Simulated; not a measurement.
Space group R-3m:H (No. 166). a = 4.013 Å, b = 4.013 Å, c = 15.786 Å, α = 90.00°, β = 90.00°, γ = 120.00°
```
atom site symmetry x y z
  Ca    3a       -3m  0.0000  0.0000  0.0000
  Ge    6c        3m  0.0000  0.0000  0.7978
```

Equation of state of this CaGe2 structure (not necessarily the ground state), with shape and atoms relaxed at each volume where symmetry leaves them free. It has no gap at any of these volumes. The calculation used an electronic-structure code, DFT PBE, scalar-relativistic, plane waves, PAW.

Cutoff 420 eV; k points 12×12×12 on the computed 3-atom cell (Γ-centred); Gaussian smearing, width 0.10 eV; no spin polarisation.

```
V (Å³/atom) E − E(largest V) (meV/atom) P (GPa)
     21.522                        37.16     8.45
     22.256                         4.71     5.80
     22.990                       -16.54     3.55
     23.723                       -28.25     1.63
     24.457                       -31.84    -0.01
     25.191                       -28.63    -1.36
     25.924                       -19.64    -2.54
     26.903                         0.00    -3.84
```

**Question.** Fit a third-order Birch–Murnaghan equation to E(V).

**Answer.** V0 = 24.46 Å³/atom, B0 = 50 GPa, B0' = 4.4.

Wall times with 3 atoms in the input, where recorded: PBE fixed-volume relaxation (7 runs), 58 to 72 s each; PBE cell relaxation, 89 s. They ran on one thread of Arm Neoverse V1. This isn't a like-for-like benchmark. The hosts were shared with other jobs. The program was a development build.
